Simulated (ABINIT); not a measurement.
## NaTiO2 in ABINIT: convergence with smearing width

Crystal: NaTiO2.

```
CELL_PARAMETERS angstrom
1.50659 0.86983 5.39905
-1.50659 0.86983 5.39905
0.00000 -1.73966 5.39905
ATOMIC_POSITIONS crystal
Ti 0.50000 0.50000 0.50000
Na 0.00000 0.00000 0.00000
O 0.23620 0.23620 0.23620
O 0.76380 0.76380 0.76380
```

The cell comes from a database or a generator and needn't be the stable form of this composition.

| Quantity | Value |
| --- | --- |
| Program | ABINIT 10.8.3 (patched build) |
| Task | single point |
| Functional | LDA |
| Potentials or basis | PseudoDojo NC SR LDA v0.4 stringent |
| Cutoff | 1252 eV |
| k mesh | 6 × 6 × 6 |
| Occupations | cold (ABINIT), width 0.272 eV |
| Spin | no spin polarisation |

These are the settings of the first run; the series varies smearing width, with any setting tied to it.

Hardware: 1 thread of Arm Neoverse V2 (shared host).

Task: The values tried are 0.272 eV, 0.2 eV, 0.136 eV, 0.1 eV, 0.05 eV, 0.025 eV, 0.01 eV, loosest first. From which on does the largest force stay within 0.005 eV/Å of the tightest run that finished?

Result: From 0.05 eV on.

| smearing width | energy less the tightest run (meV/atom) | pressure (GPa) | largest force (eV/Å) | SCF cycles | CPU time (s) | peak memory (GiB) |
| --- | --- | --- | --- | --- | --- | --- |
| 0.272 eV | -3.75 | -9.69 | 0.288 | 15 | 300 | 0.19 |
| 0.2 eV | -2.17 | -9.72 | 0.288 | 15 | 300 | 0.19 |
| 0.136 eV | -0.96 | -9.76 | 0.288 | 15 | 300 | 0.19 |
| 0.1 eV | -0.51 | -9.79 | 0.288 | 15 | 300 | 0.19 |
| 0.05 eV | -0.18 | -9.81 | 0.290 | 15 | 300 | 0.19 |
| 0.025 eV | -0.04 | -9.81 | 0.294 | 15 | 300 | 0.19 |
| 0.01 eV | 0.00 | -9.81 | 0.295 | 14 | 280 | 0.19 |

Against the tightest run, the energy stays within 1 meV/atom from 0.136 eV on; the pressure stays within 0.1 GPa from 0.2 eV on. Narrower smearing needs a denser k mesh, so at a fixed mesh the narrowest width isn't the most accurate. The tightest run that finished is the yardstick and may itself not be fully converged.

Caveat, for the tightest run too: the k mesh is coarse (spacing up to 0.41 Å⁻¹), so the values aren't converged; an odd number of electrons without spin polarisation forces a metal; a magnetic or distorted state may lie lower.
